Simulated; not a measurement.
# SnS2: stress in a strained cell, part 2 of 2

Aim: deform SnS2 (equal xx and yy strain of -2 %) and compute stress, forces and field gradients with LAPW, PAW and all-electron datasets made for the crystal.

DFT PBEsol; a database cell (COD). «Crystal datasets» are all-electron PAW datasets made for this crystal.

### Step 5. Datasets made for this crystal

input.yaml

```yaml
crystal:
  lattice:
    - [3.5263343351, 0.0, 0.0]
    - [-1.7631671675, 3.0538951164, 0.0]
    - [0.0, 0.0, 5.494]
  atoms:
    - { symbol: Sn, position: [0.0, 0.0, 0.0] }
    - { symbol: S, position: [0.6666666667, 0.3333333333, 0.2639] }
    - { symbol: S, position: [0.3333333333, 0.6666666667, 0.7361] }
kpoints:
  mp_grid: { grid: [10, 10, 6] }
scf:
  occupations: { method: fermi_dirac, width: 0.01 }
hamiltonian:
  xc: pbesol
  pseudopotentials: { kind: all_electron, datasets: crystal }
output:
  forces: true
  stress: true
  eigenvalues: true
  efg: { contact_densities: true }
```

Command:

```
$ dft run input.yaml --threads 1 --pin off --max-ram 6144MiB --backend cpu --events-out ev --progress --plain --runs-dir out
```

Output:

```text
hamiltonian.pseudopotentials.datasets: crystal makes datasets for this crystal and solves the spheres of its atoms anew in each pass: cutoff 280.0 eV, the density's 1120.0 eV; for an error of 0.50 meV an atom under PBE, 1.5 meV for the cell; an energy difference from a run of another recipe may be off by several times the error for the cell, under r2SCAN by more, where some 0.1 meV an atom stays at smaller errors; S in spheres of 1.132 Å, 6 of its electrons in bands; Sn in spheres of 1.360 Å, 14 of its electrons in bands, 8 on its site; only band paths and densities of states list, in semicore columns, the levels of the semicore shells that are solved separately: 4s of Sn, 4p of Sn
Sn: output.efg is read without spin–orbit coupling, which moves field gradients at and beside such atoms by some per cent and up to a factor of two; PAW files take it under magnetization.noncollinear and magnetization.spin_orbit
Engine: dft
Pseudopotentials: kind: all_electron
Pseudopotential: Sn, paw, valence charge 22, recommended cutoff 280 eV (normal), Koelling and Harmon's equation, gaussian nucleus
Pseudopotential: S, paw, valence charge 6, recommended cutoff 280 eV (normal), Koelling and Harmon's equation, gaussian nucleus
Functional definition: PBEsol
  exchange = pbesol_x
  correlation = pbesol_c
Crystal: 3 atoms, lattice volume = 59.165 Å³
Basis set: ecut = 280 eV, 627 PW (Γ), exchange–correlation on 40×40×60 points (8 copies of the dense FFT grid, shifted against one another)
Bands: 17, of which v1, the nominal top of the filled ones, is band 13 counted from 1 (12 counted from 0)
Symmetry: 12 space group operations
Space group: P-3m1 (ITA 164), of the structure as read, at distance tolerance 3.9e-5 Å
k-points: 72 of 600
Non-local potential: Sn, projectors of the file, l = 0: 1, l = 1: 1, l = 2: 2
Non-local potential: S, projectors of the file, l = 0: 1, l = 1: 1, l = 2: 2
PAW form: soft (Blöchl's): semilocal exchange-correlation on the pseudo side does not see the compensation charge
PAW one-centre angular grid: Sn, 590 points (default); XC on its mesh's 1861 points in the sphere
PAW one-centre angular grid: S, 110 points (default); XC on its mesh's 1925 points in the sphere
Initial density: superposition of atomic densities (neutral atoms: chi_scale 0, normalization atom)
Initial wavefunctions: pseudopotential atomic-orbital guess
Functional: x = pbesol(κ = 0.804, μ = 0.12345679012345678), c = pbesol(β = 0.046)
iter 1 solved again at ethr=4.87e-3 eV; its pass at ethr=1.00e-1 eV (dr2=1.27e0 eV) is discarded
SCF iter   1: F=—  HF=-189707.496040 eV  |F-HF|=—  |Δ(HF+E_count)|=         —  Δρ=4.11e-2  dr2=1.37e0  ethr=4.87e-3  ⟨swp⟩=3.6  Hψ=6545  notcnv=0
preconditioner: auto → Resta (q_TF=auto, 2.379 Å⁻¹)  ε∞=3.4  [insulator: Δε(μ)=1.613 eV  Ē_g=16.040 eV  σ=0.010 eV  W_gap=1.00  n_scr=22 (ndim 8)  ℏωp=24.6 eV  f_vac=0.000  D(μ)=0.00/eV (n_scr^D=0)  ε∞_Penn≈3.4]
SCF iter   2: F=—  HF=-189707.165481 eV  |F-HF|=—  |Δ(HF+E_count)|=   3.31e-1  Δρ=1.89e-2  dr2=2.14e-1  ethr=4.87e-3  ⟨swp⟩=2.9  Hψ=2607  notcnv=0
iter 3 solved again at ethr=4.85e-5 eV; its pass at ethr=8.24e-4 eV (dr2=1.26e-2 eV) is discarded
SCF iter   3: F=—  HF=-189707.122434 eV  |F-HF|=—  |Δ(HF+E_count)|=   4.30e-2  Δρ=5.28e-3  dr2=1.26e-2  ethr=4.85e-5  ⟨swp⟩=3.1  Hψ=6092  notcnv=0  defer=23
SCF iter   4: F=—  HF=-189707.121519 eV  |F-HF|=—  |Δ(HF+E_count)|=   9.15e-4  Δρ=1.39e-3  dr2=8.72e-4  ethr=4.83e-5  ⟨swp⟩=3.3  Hψ=3098  notcnv=0  defer=15
SCF iter   5: F=—  HF=-189707.122444 eV  |F-HF|=—  |Δ(HF+E_count)|=   9.25e-4  Δρ=3.73e-4  dr2=8.04e-5  ethr=3.36e-6  ⟨swp⟩=3.3  Hψ=3157  notcnv=0  defer=15
SCF iter   6: F=—  HF=-189707.122490 eV  |F-HF|=—  |Δ(HF+E_count)|=   4.64e-5  Δρ=1.44e-4  dr2=1.17e-5  ethr=3.09e-7  ⟨swp⟩=3.1  Hψ=2615  notcnv=0  defer=8
SCF iter   7: F=—  HF=-189707.122506 eV  |F-HF|=—  |Δ(HF+E_count)|=   1.58e-5  Δρ=2.76e-5  dr2=5.95e-7  ethr=4.49e-8  ⟨swp⟩=3.1  Hψ=2738  notcnv=0  defer=5
SCF iter   8: F=—  HF=-189707.122506 eV  |F-HF|=—  |Δ(HF+E_count)|=   3.04e-7  Δρ=1.15e-5  dr2=1.18e-7  ethr=2.29e-9  ⟨swp⟩=3.1  Hψ=2939  notcnv=0  defer=4
SCF iter   9: F=-189707.122506 eV  HF=-189707.122506 eV  |F-HF|=3.14e-9  |Δ(HF+E_count)|=   1.31e-7  Δρ=3.03e-6  dr2=9.19e-9  ethr=4.53e-10  ⟨swp⟩=3.1  Hψ=2998  notcnv=0  defer=4
SCF 1 converged in 9 iterations: F = -189707.122503 eV  dr2 = 9.19e-9
  Residual-converged pass: ⟨swp⟩=3.0  Hψ=2318  notcnv=0  max |occ|·‖R‖ = 6.4e-6 eV (tolerance 6.5e-6 eV)  dr2=9.51e-9  dr2_onsite=5.01e-9  max |Δocc| = 0.0e0
SCF converged after 9 iterations
Free energy (F): -189707.122503 eV
Harris-Foulkes:  -189707.122503 eV  (|F-HF|=3.14e-9)
Internal energy: -189707.122503 eV  (E = F + TS)
E sigma→0 (E₀):  -189707.122503 eV
Past the cutoff: the bands carry plane waves up to 1.75 times it, of which those up to 1.5 times it add -0.000149 eV an atom, each by itself; the spheres take 0.000142 eV an atom off the energy for waves past 1.75 times it
By the cutoff:   a pressure is off by up to 0.006 GPa (1.2 times the spheres' own share and the shells' term, over an atom's volume, and 0.004 GPa: a bound that held against runs at twice the plane waves)
Past the cutoffs: a stress includes 0.0017 GPa for waves and charges beyond them, in addition to the slope of what the spheres take
In the spheres:  the bands' charges fall short by 6.6e-7 e at most (sound up to 1e-3), those of shells solved beside the bands by 1.3e-8 e (sound up to 5e-4)
Fermi energy:    11.205506 eV
--- Per-component energies (eV) ---
  The terms above E_closure are by the made datasets' own strengths, without shells solved beside the bands.
--- Forces (eV/Å), atoms counted from 1 ---
  atom   1  Sn     0.00000000    -0.00000000    -0.00000000
  atom   2  S      0.00000000    -0.00000000     0.68219512
  atom   3  S     -0.00000000     0.00000000    -0.68219512
  max |Σ_I F_I| component: 1.11e-16 eV/Å
--- Stress (GPa, compression-positive) ---
       10.907780      -0.000000       0.000000
       -0.000000      10.907780       0.000000
        0.000000       0.000000       9.614769
  P = ⅓ Tr σ = 10.4768 GPa (104.768 kbar)
  It holds what live shells' own plane waves past their cutoff add
--- PAW observables at the nuclei: V_zz in 10²¹ V/m², potentials from the cell's mean, atoms counted from 1 ---
  atom   1  Sn V_zz =    +0.707244   η = 0.0000   by run symmetry: allowed
            electrostatic potential = -8169.689527 V   contact ρ = 1234416.678156 e/Å³
  atom   2  S  V_zz =    -3.530790   η = 0.0000   by run symmetry: allowed
            electrostatic potential = -1634.733857 V   contact ρ = 19722.434631 e/Å³
  atom   3  S  V_zz =    -3.530790   η = 0.0000   by run symmetry: allowed
            electrostatic potential = -1634.733857 V   contact ρ = 19722.434631 e/Å³
--- Band table (eV; the first three rows and the last of 72) ---
  k-point 0: bands = ["-10.6427", "-10.6427", "-10.5765", "-10.5354", "-10.5354", "-4.3070", "-1.7078", "3.9861", "9.6877", "9.6877", "9.9158", "9.9158", "10.6235", "12.8040", "13.9533"]
  k-point 1: bands = ["-10.6427", "-10.6427", "-10.5763", "-10.5354", "-10.5354", "-4.2404", "-1.8874", "4.3501", "9.6206", "9.6206", "9.8952", "10.0090", "10.0090", "13.2982", "14.0101"]
  k-point 2: bands = ["-10.6427", "-10.6427", "-10.5760", "-10.5354", "-10.5354", "-4.0808", "-2.2495", "5.2441", "8.6015", "9.5428", "9.5428", "10.1407", "10.1407", "13.9312", "14.1345"]
  k-point 71: bands = ["-10.6999", "-10.6596", "-10.5497", "-10.5285", "-10.4956", "-1.4083", "-1.1108", "2.8770", "5.3986", "5.6950", "6.3463", "10.0499", "10.1097", "13.8556", "15.4582"]
```

Run time: 13 s. Hardware: 1 thread of Arm Neoverse V2, shared host; peak memory 0.65 GiB.

This run gives: pressure 10.48 GPa; gap on the k mesh 1.17 eV; largest force 0.682 eV/Å; Vzz Sn1 0.71 (η = 0.00), S2 -3.53 (η = 0.00) (10²¹ V/m²).

### Step 6. Side by side

Stress (GPa, compression positive):

| method | xx | yy | zz | yz | xz | xy |
| --- | --- | --- | --- | --- | --- | --- |
| LAPW | 10.91 | 10.91 | 9.62 | 0.00 | 0.00 | 0.00 |
| PAW | 10.93 | 10.93 | 9.64 | 0.00 | 0.00 | 0.00 |
| crystal datasets | 10.91 | 10.91 | 9.61 | 0.00 | 0.00 | 0.00 |

Forces (eV/Å):

| atom | LAPW x | LAPW y | LAPW z | PAW x | PAW y | PAW z | crystal datasets x | crystal datasets y | crystal datasets z |
| --- | --- | --- | --- | --- | --- | --- | --- | --- | --- |
| Sn1 | 0.000 | 0.000 | 0.000 | 0.000 | 0.000 | 0.000 | 0.000 | 0.000 | 0.000 |
| S2 | 0.000 | 0.000 | 0.682 | 0.000 | 0.000 | 0.686 | 0.000 | 0.000 | 0.682 |
| S3 | 0.000 | 0.000 | -0.682 | 0.000 | 0.000 | -0.686 | 0.000 | 0.000 | -0.682 |

| method | pressure (GPa) | gap on the k mesh (eV) | largest force (eV/Å) | Vzz Sn1 (10²¹ V/m²) | Vzz S2 (10²¹ V/m²) | SCF cycles, all passes |
| --- | --- | --- | --- | --- | --- | --- |
| LAPW | 10.48 | 1.17 | 0.682 | – | – | 8 |
| PAW | 10.50 | 1.16 | 0.686 | 0.71 | -3.54 | 6 |
| crystal datasets | 10.48 | 1.17 | 0.682 | 0.71 | -3.53 | 9 |

### Step 7. What came out

The summary covers parts 1 to 2.

```
                                 quantity                                              value
                                 pressure  LAPW 10.48, PAW 10.50, crystal datasets 10.48 GPa
largest shear or deviatoric stress (LAPW)                                           0.86 GPa
```

In words: The largest part of the stress beyond the pressure is 0.86 GPa in size, in the zz component; the atoms are carried along and not relaxed. No run of the undeformed cell stands beside it, so the pressure holds what the given cell had before the change. PAW: stress within 0.02 GPa of LAPW, forces within 4 meV/Å. Crystal datasets: stress within 0.01 GPa of LAPW, forces within 1 meV/Å.
